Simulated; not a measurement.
# TaCuN2 (R-3m): convergence with scf exx energy threshold

Aim: find how far scf exx energy threshold must go before the results for TaCuN2 settle, at HSE06. This setting moves, with any that are tied to it; all else stays.

All numbers are computed with an electronic-structure code; they aren't measurements. Logs are shortened: lines on timing, memory, paths and dates and some standing lists are left out, and cuts for length are marked.

## (1) The structure

It takes space group R-3m (No. 166, trigonal). The conventional cell has a = 3.136 Å, b = 3.136 Å, c = 17.438 Å, α = 90.00°, β = 90.00°, γ = 120.00°. Ta (site symmetry -3m) has 6 N at 1.99 Å as nearest neighbours. Cu (site symmetry -3m) has 2 N at 2.08 Å as nearest neighbours. N (site symmetry 3m) has 3 Ta at 1.99 Å and 1 Cu at 2.08 Å as nearest neighbours.

## (2) With scf exx energy threshold 0.01

Input file input.yaml:

```yaml
crystal:
  lattice:
    - [1.568, 0.9052852221, 5.8126666667]
    - [-1.568, 0.9052852221, 5.8126666667]
    - [0.0, -1.8105704442, 5.8126666667]
  atoms:
    - { symbol: Ta, position: [0.5, 0.5, 0.5] }
    - { symbol: Cu, position: [0.0, 0.0, 0.0] }
    - { symbol: "N", position: [0.881, 0.881, 0.881] }
    - { symbol: "N", position: [0.119, 0.119, 0.119] }
hamiltonian:
  xc: hse06
  pseudopotentials: { kind: paw }
kpoints:
  mp_grid: { grid: [5, 5, 5] }
scf:
  occupations: { method: fermi_dirac, width: 0.1 }
  exx: { energy_threshold: 0.01 }
output:
  forces: true
  stress: true
  eigenvalues: true
```

Potentials or basis: built-in PAW.

Launch:

```console
> dft run input.yaml --threads 2 --pin off --max-ram 5632MiB --backend cpu --events-out ev --progress --plain --runs-dir out
```

Wall time 33 s (2 threads of Arm Neoverse V1, shared host); peak memory 1.5 GiB.

Results:

- Free energy: -17325.6594 eV
- Pressure: 21.2 GPa
- Largest force: 6.542 eV/Å
- Band gap on the k mesh: 2.19 eV, indirect (least direct gap 2.68 eV)

## (3) With scf exx energy threshold 0.001

input.yaml: that of step 2 with these lines changed.

```diff
@@ -17,3 +17,3 @@
   occupations: { method: fermi_dirac, width: 0.1 }
-  exx: { energy_threshold: 0.01 }
+  exx: { energy_threshold: 0.001 }
 output:
```

Potentials or basis: built-in PAW.

Launch:

```console
> dft run input.yaml --threads 2 --pin off --max-ram 5632MiB --backend cpu --events-out ev --progress --plain --runs-dir out
```

Wall time 34 s (2 threads of Arm Neoverse V1, shared host); peak memory 1.5 GiB.

What came out:

```yaml
Free_energy: -17325.6594 eV
Pressure: 21.2 GPa
Largest_force: 6.542 eV/Å
Band_gap_on_the_k_mesh: 2.19 eV, indirect (least direct gap 2.68 eV)
```

## (4) With scf exx energy threshold 0.0001

input.yaml: that of step 3 with these lines changed.

```diff
@@ -17,3 +17,3 @@
   occupations: { method: fermi_dirac, width: 0.1 }
-  exx: { energy_threshold: 0.001 }
+  exx: { energy_threshold: 0.0001 }
 output:
```

Launch:

```console
> dft run input.yaml --threads 2 --pin off --max-ram 5632MiB --backend cpu --events-out ev --progress --plain --runs-dir out
```

Run time: 33 s. Hardware: 2 threads of Arm Neoverse V1, shared host; peak memory 1.5 GiB.

Results:

| Property | Result |
| --- | --- |
| Free energy | -17325.6594 eV |
| Pressure | 21.2 GPa |
| Largest force | 6.542 eV/Å |
| Band gap on the k mesh | 2.19 eV, indirect (least direct gap 2.68 eV) |

## (5) With scf exx energy threshold 1e-05

input.yaml: that of step 4 with these lines changed.

```diff
@@ -17,3 +17,3 @@
   occupations: { method: fermi_dirac, width: 0.1 }
-  exx: { energy_threshold: 0.0001 }
+  exx: { energy_threshold: 1.0e-05 }
 output:
```

Launch:

```console
> dft run input.yaml --threads 2 --pin off --max-ram 5632MiB --backend cpu --events-out ev --progress --plain --runs-dir out
```

Wall time 33 s (2 threads of Arm Neoverse V1, shared host); peak memory 1.5 GiB.

The run converged. Its results:

* Free energy: -17325.6594 eV
* Pressure: 21.2 GPa
* Largest force: 6.542 eV/Å
* Band gap on the k mesh: 2.19 eV, indirect (least direct gap 2.68 eV)

## (6) With scf exx energy threshold 1e-06

input.yaml: that of step 5 with these lines changed.

```diff
@@ -17,3 +17,3 @@
   occupations: { method: fermi_dirac, width: 0.1 }
-  exx: { energy_threshold: 1.0e-05 }
+  exx: { energy_threshold: 1.0e-06 }
 output:
```

Potentials or basis: built-in PAW.

Launch:

```console
> dft run input.yaml --threads 2 --pin off --max-ram 5632MiB --backend cpu --events-out ev --progress --plain --runs-dir out
```

Run time: 34 s. Hardware: 2 threads of Arm Neoverse V1, shared host; peak memory 1.5 GiB.

Results (log left out):

```
Free energy            : -17325.6594 eV
Pressure               : 21.2 GPa
Largest force          : 6.542 eV/Å
Band gap on the k mesh : 2.19 eV, indirect (least direct gap 2.68 eV)
```

## (7) With scf exx energy threshold 1e-07

input.yaml: that of step 6 with these lines changed.

```diff
@@ -17,3 +17,3 @@
   occupations: { method: fermi_dirac, width: 0.1 }
-  exx: { energy_threshold: 1.0e-06 }
+  exx: { energy_threshold: 1.0e-07 }
 output:
```

Potentials or basis: built-in PAW.

Launch:

```console
> dft run input.yaml --threads 2 --pin off --max-ram 5632MiB --backend cpu --events-out ev --progress --plain --runs-dir out
```

Standard output:

```text
Warning: output.stress: scf.convergence.dr2_threshold = 1e-7 eV (the SCF's general default) is looser than the 4e-10 eV advised for a printed stress (1e-10 eV for each atom of the cell: 4). What an SCF threshold leaves in a stress goes as its square root, and in the free energy as the threshold itself, and one threshold admits the most on a small cell: of the crystals measured, under no hybrid functional and no lock of the moments, on runs that ended without the residual-converged pass, on stresses that held no estimate of that error, the worst erred by over 100 MPa in a component at 1e-7 eV an atom and by under 5 at 1e-10. Set scf.convergence.dr2_threshold to 4e-10 eV or tighter. The threshold is an SCF's pass mark: one that does not reach it within its budget of iterations ends unconverged, or closes short of it on a stop that the run arms, and scf.convergence.dr2_threshold's page says what that costs each kind of run
Warning: output.stress: scf.exx.energy_threshold = 1e-7 eV is looser than the 4e-8 eV advised for a stress under a hybrid functional (1e-8 eV for each atom of the cell: 4). Every SCF of the exchange loop can meet its threshold on dr2 while the loop round them stops early: no threshold on dr2 bounds what that leaves in the stress. Set scf.exx.energy_threshold to 4e-8 eV or tighter. The threshold is the loop's pass mark: a loop that does not reach it within its budget of cycles ends unconverged, and scf.exx.energy_threshold's page has the law
Warning: RAYON_NUM_THREADS=2 ignored (pool sized by the plan → 2); use --threads N
basis.fft_grid_basis auto: the FFT boxes are laid along the combinations [[1, 0, -1], [0, 1, -1], [0, 0, 1]] of the cell's own vectors, 3.136, 3.136 and 6.088 Å long. The dense box has 24×24×45 points. Along the cell's own vectors, as sized, it would have 45×45×45, 3.52 times as many. Of the 12 symmetry operations that the crystal satisfies within crystal.symmetry.tolerance (time reversal apart; of a slab, those that keep its plane) the dense box along the cell's own vectors carries 12, and the one as laid loses 8 of those. basis.fft_grid_basis: typed keeps the cell's own vectors: state it where this run's energies or levels are differenced outside the engine with another run's, or held beside a run that keeps those vectors.
Engine: dft, aarch64-unknown-linux-gnu
Pseudopotentials: kind: paw
Pseudopotential: Ta, paw, valence charge 13, recommended cutoff 420 eV (normal), Ta.paw
Pseudopotential: Cu, paw, valence charge 19, recommended cutoff 420 eV (normal), Cu.paw
Pseudopotential: N, paw, valence charge 5, recommended cutoff 420 eV (normal), N.paw
Functional definition: HSE06
  parameter a = 0.25
  parameter omega = 0.11/bohr
  exchange = pbe_x - a*pbe_x_sr(omega) + a*exact_x_sr(omega)
  correlation = pbe_c
Crystal: 4 atoms, lattice volume = 49.506 Å³
Basis set: ecut = 420 eV, 973 PW (Γ), FFT grids on a1−a3, a2−a3, a3, exchange–correlation on 48×48×90 points (8 copies of the dense FFT grid, shifted against one another)
Bands: 26, of which v1, the nominal top of the filled ones, is band 21 counted from 1 (20 counted from 0)
Symmetry: 12 space group operations
Space group: R-3m (ITA 166), of the structure as read, at distance tolerance 3.7e-5 Å
k-points: 19 of 125
Non-local potential: Ta, projectors of the file, l = 0: 3, l = 1: 2, l = 2: 2, l = 3: 1
Non-local potential: Cu, projectors of the file, l = 0: 3, l = 1: 2, l = 2: 3, l = 3: 1
Non-local potential: N, projectors of the file, l = 0: 2, l = 1: 2, l = 2: 1
PAW form: soft (Blöchl's): semilocal exchange-correlation on the pseudo side does not see the compensation charge
PAW frozen core: Ta, regenerated for the run's functional, and the local potential with it (the file was generated under x = pbe(κ = 0.804, μ = 0.2195149727645171), c = pbe(β = 0.06672455060314922))
PAW frozen core: Cu, regenerated for the run's functional, and the local potential with it (the file was generated under x = pbe(κ = 0.804, μ = 0.2195149727645171), c = pbe(β = 0.06672455060314922))
PAW frozen core: N, regenerated for the run's functional, and the local potential with it (the file was generated under x = pbe(κ = 0.804, μ = 0.2195149727645171), c = pbe(β = 0.06672455060314922))
PAW one-centre angular grid: Ta, 590 points (default); XC on 64 Gauss nodes
PAW one-centre angular grid: Cu, 590 points (default); XC on 64 Gauss nodes
PAW one-centre angular grid: N, 110 points (default); XC on 64 Gauss nodes
Initial density: superposition of atomic densities (neutral atoms: chi_scale 0, normalization atom), corrected by the library's trained network
Initial wavefunctions: pseudopotential atomic-orbital guess
[... 48 lines left out ...]
hybrid SCF converged: 3 outer / 17 inner (+4 warm-up), last move |dexx| = 9.63e-10 eV, tail = 7.75e-10 eV
Stability not checked: this state was not tested for a lower state beside it, because the functional holds exact exchange (a hybrid, or Hartree-Fock), whose exchange loop this test does not read (fock_operator; see scf.lower_state_search)
Free energy (F): -17325.659386 eV
Frozen-core exchange: fock
Harris-Foulkes:  -17325.659386 eV  (|F-HF|=7.64e-11)
Internal energy: -17325.659380 eV  (E = F + TS)
E sigma→0 (E₀):  -17325.659383 eV
Entropy (-TS):   -0.000006 eV (-0.002 meV/atom)
Fermi energy:    13.108930 eV
--- Per-component energies (eV) ---
  E_band       = -665.839501
  E_kinetic    = 935.115668
  E_local      = -6091.258426  (includes V_loc(G=0)·N_el)
  E_nonlocal   = 516.438672
  E_hartree    = 2597.328844
  E_xc         = -342.464765
  E_vxc        = -375.112041  (∫ρ·V_xc dr)
  E_exx        = -172.975574  (= α·E_x^exact, valence–valence)
  E_paw        = -10242.658256  (= ΣΔE_a)
  E_vpaw       = -499.730827  (= ΣTr[D̂ρ^β])
  E_aug_tail   = 0.000531  (compensation charges beyond the density's cutoff)
  E_ewald      = -4521.563532
  E_core_change = -3.622545  (= ΣΔE_core)
  E_smearing   = -0.000006  (= −TS)
  E_closure    = 0.000003  (closes the sum)
  Σ components = -17325.659386   (vs F -17325.659386, Δ=-3.64e-12)
--- Forces (eV/Å), atoms counted from 1 ---
  atom   1  Ta     0.00000000     0.00000000     0.00000000
  atom   2  Cu     0.00000000    -0.00000000    -0.00000000
  atom   3  N     -0.00000000     0.00000000     6.54210557
  atom   4  N      0.00000000    -0.00000000    -6.54210557
  max |Σ_I F_I| component: 1.78e-15 eV/Å
--- Stress (GPa, compression-positive) ---
       28.152622       0.000000       0.000000
        0.000000      28.152622       0.000000
        0.000000       0.000000       7.241275
  P = ⅓ Tr σ = 21.1822 GPa (211.822 kbar)
--- Band table (eV; the first three rows and the last of 19) ---
  k-point 0: bands = ["-104.8780", "-60.7668", "-60.6733", "-60.6733", "-59.3886", "-24.7193", "-24.3466", "-24.3466", "-6.2529", "-1.8718", "4.6102", "5.0418", "5.0418", "8.4828", "9.3185", "9.3185", "9.5708", "9.5708", "9.6980", "11.7255", "11.7255", "14.8469", "14.9383", "14.9383", "18.1313", "21.5138"]
  k-point 1: bands = ["-104.8778", "-60.7670", "-60.6760", "-60.6741", "-59.3726", "-24.6816", "-24.6621", "-24.4166", "-5.2744", "-2.6697", "5.3041", "5.4265", "5.7976", "8.4035", "9.0911", "9.3739", "9.4562", "9.5232", "9.8028", "10.5251", "10.9793", "15.1470", "15.9809", "16.5469", "18.1165", "20.4748"]
  k-point 2: bands = ["-104.8775", "-60.7673", "-60.6802", "-60.6755", "-59.3467", "-25.1697", "-24.5838", "-24.5274", "-4.3550", "-2.6981", "4.7094", "6.8903", "6.9615", "7.9357", "8.8635", "8.9460", "9.0590", "9.8022", "10.4004", "10.4405", "11.4400", "15.0816", "16.6722", "16.9573", "17.1493", "19.9325"]
  k-point 18: bands = ["-104.8778", "-60.7669", "-60.6760", "-60.6741", "-59.3726", "-24.6817", "-24.6622", "-24.4166", "-5.2056", "-2.8128", "5.0213", "5.8501", "6.4044", "8.3665", "8.8955", "9.0733", "9.2183", "9.4990", "9.7464", "10.3880", "10.9567", "14.5464", "16.5226", "17.1935", "18.0067", "20.9143"]
```

It took 37 s on 2 threads of Arm Neoverse V1, shared host; peak memory 1.5 GiB.

What came out:

- Free energy: -17325.6594 eV
- Pressure: 21.2 GPa
- Largest force: 6.542 eV/Å
- Band gap on the k mesh: 2.19 eV, indirect (least direct gap 2.68 eV)

## (8) Summary

| scf exx energy threshold | energy less the tightest run, at zero smearing (meV/atom) | SCF cycles | CPU time (s) | peak memory (GiB) |
| --- | --- | --- | --- | --- |
| 0.01 | 0.00 | 17 | 64 | 1.5 |
| 0.001 | 0.00 | 18 | 66 | 1.5 |
| 0.0001 | 0.00 | 18 | 64 | 1.5 |
| 1e-05 | 0.00 | 18 | 64 | 1.5 |
| 1e-06 | 0.00 | 19 | 65 | 1.5 |
| 1e-07 | 0.00 | 21 | 71 | 1.5 |

Against the tightest run, the energy stays within 1 meV/atom from 0.01 on. The tightest run that finished is the yardstick and may itself not be fully converged.

Caveats: all runs use coarse meshes; odd divisions of the mesh miss points on the zone boundary, where band edges often lie, so the gap on the mesh can be too wide; so large a pressure means that the cell lies far from this level's equilibrium, or that cutoff or potentials fall short; spin-orbit coupling is left out, which moves the levels of the heavy elements; the PAW data sets come from PBE, with cores solved anew for the run's functional, which leaves a small shift of forces and pressure; forces of over 1 eV/Å show positions far from the minimum, so gaps and moduli don't describe the material at rest; the thresholds are loose for stress.
